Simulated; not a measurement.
# Calculated 119Sn Mössbauer parameters for SnS

Cell: a COD entry, whose atoms a relaxation with PBE at fixed cell left in place.

```
Sn S
1.0
     0.00000    2.90000    2.90000
     2.90000    0.00000    2.90000
     2.90000    2.90000    0.00000
Sn S
1 1
Direct
  0.50000 0.50000 0.50000
  0.00000 0.00000 0.00000
```

Sites (sets of like atoms) are named by element and the number of their first atom in this list.

Method: Kohn–Sham DFT, PBE, plane waves and PAW, scalar-relativistic, 420 eV cutoff, Γ-centred 13×13×13 k-points, Fermi–Dirac smearing 0.02 eV.

Isomer shifts (against SnO₂) follow from the electron density at the nucleus, δ = α(ρ − ρ₀), with α = 0.099 mm s⁻¹ a₀³ and ρ₀ = 183191.44 a₀⁻³ from a line fitted to 8 measured compounds at this level of theory (rms miss 0.12 mm/s). ΔE_Q = ½eQV_zz(1 + η²/3)^½ with Q = -0.132 b for the 23.9 keV state.

Task: Where do the absorption lines lie?

Result: Sn (1 atom a cell): δ = 3.77, |ΔE_Q| = 0.00 mm/s, a single line at 3.77 mm/s.

Shifts outside the range of the fitted compounds (-0.5 to 3.2 mm/s for Sn) are extrapolations.

The relaxation (1 step) took 4.1 s of wall time (4.1 s of CPU time) and 0.47 GiB at its peak, on 1 thread of Intel Xeon Platinum 8488C (Sapphire Rapids) (x86_64; 16 cores open to the job, memory cap 3.0 GiB, no GPU), a shared host with a load of 0.4 a core.
